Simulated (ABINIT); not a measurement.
Crystal: HfSeS.

```
Hf Se S
1.0
     3.70204    0.00000    0.00000
    -1.85102    3.20606    0.00000
     0.00000    0.00000    6.28316
Hf Se S
1 1 1
Direct
  0.00000 0.00000 0.98812
  0.33333 0.66667 0.24248
  0.66667 0.33333 0.76939
```

The cell comes from a database or a generator and needn't be the stable form of this composition.

Base run:

- Program: ABINIT 10.8.3 (patched build)
- Functional: SCAN
- Potentials or basis: JTH PAW PBE v2.0
- Cutoff: 653 eV
- k mesh: 8 × 8 × 5
- Occupations: fermi-dirac, width 0.05 eV
- Spin: no spin polarisation

Its results: band gap on the k mesh 1.11 eV, indirect (least direct gap 1.93 eV); pressure -0.5 GPa; largest force 0.892 eV/Å.

Question: After a change of settings the same cell gave: band gap on the k mesh 0.76 eV, indirect (least direct gap 1.59 eV); pressure -1.4 GPa; largest force 0.122 eV/Å. Which change was it?
A. functional from SCAN to r2SCAN
B. functional from SCAN to LDA
C. functional from SCAN to AM05
D. functional from SCAN to BLYP

Answer: C.

SCAN gives the wider gap, since meta-GGAs in the generalised Kohn-Sham scheme recover part of the derivative discontinuity.

Caveats: the PAW data sets were made with another functional, which shifts forces and pressure a little; spin-orbit coupling is left out, which moves the levels of the heavy elements; this functional lacks dispersion, which binds the layers, so the pressure and a relaxed spacing across them are unreliable (some runs).

Timing: 6 timed runs behind this (inputs of 3 atoms) took 2 to 6.4 min of wall time each (median 2.1 min), on one thread of Arm Neoverse V2. For example: LDA band structure, 2 min; BLYP band structure, 2 min; AM05 band structure, 2.1 min; SCAN band structure, 6.3 min; r2SCAN band structure, 6.4 min. Launch command: `abinit run.abi > log 2>&1`. Each time covers all that its run computed. The hosts were shared with other jobs, which can slow a run.
